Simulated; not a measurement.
# Two states of NiF2

```yaml
crystal:
  lattice:
    - [9.41868, 0.00000, 0.00000]
    - [0.00000, 4.70934, 0.00000]
    - [0.00000, 0.00000, 3.12255]
  atoms:
    - { symbol: Ni, position: [0.00000, 0.00000, 0.00000] }
    - { symbol: Ni, position: [0.50000, 0.00000, 0.00000] }
    - { symbol: Ni, position: [0.25000, 0.50000, 0.50000] }
    - { symbol: Ni, position: [0.75000, 0.50000, 0.50000] }
    - { symbol: F, position: [0.15100, 0.30200, 0.00000] }
    - { symbol: F, position: [0.65100, 0.30200, 0.00000] }
    - { symbol: F, position: [0.09900, 0.80200, 0.50000] }
    - { symbol: F, position: [0.59900, 0.80200, 0.50000] }
    - { symbol: F, position: [0.34900, 0.69800, 0.00000] }
    - { symbol: F, position: [0.84900, 0.69800, 0.00000] }
    - { symbol: F, position: [0.40100, 0.19800, 0.50000] }
    - { symbol: F, position: [0.90100, 0.19800, 0.50000] }
```

Level: r2SCAN, with U_eff = 3.38 eV on Ni d (all-electron-ortho-atomic projectors); 500 eV; 2×4×6 Γ-centred mesh; fermi-dirac occupations (width 0.1 eV); the program, fixed geometry.

State A: Ni1 up, Ni2 down, Ni3 up, Ni4 down (collinear spin). State B: Ni1 down, Ni2 down, Ni3 up, Ni4 up (collinear spin).

**Question.** Which state is lower, and how do they differ?

**Answer.** State B is lower by 2.4 meV an atom at zero smearing.

```tsv
state	free energy (meV/atom)	largest moment in a small sphere (μB)	net moment (μB/cell)	gap on mesh (eV)	pressure (GPa)	largest force (eV/Å)
A	2.4	1.77	0.00	5.43	-3.9	0.17
B	0.0	1.77	0.00	5.38	-4.0	0.14
```

Origin: a database entry at a rescaled volume. Caveats: gaps of Fe, Co and Ni magnets come out low on these datasets.

Cost: of two timed runs behind this (inputs of 12 atoms), the shorter took 2.9 min of wall time and the longer 4.4 min, on 2 threads of Intel Xeon Platinum 8259CL (Skylake/Cascade Lake). Launch command: `dft run input.yaml --threads 2 --pin off --max-ram 5120MiB --backend cpu --events-out ev --progress --plain --runs-dir out`. The hosts were shared with other jobs. The program was a development build.
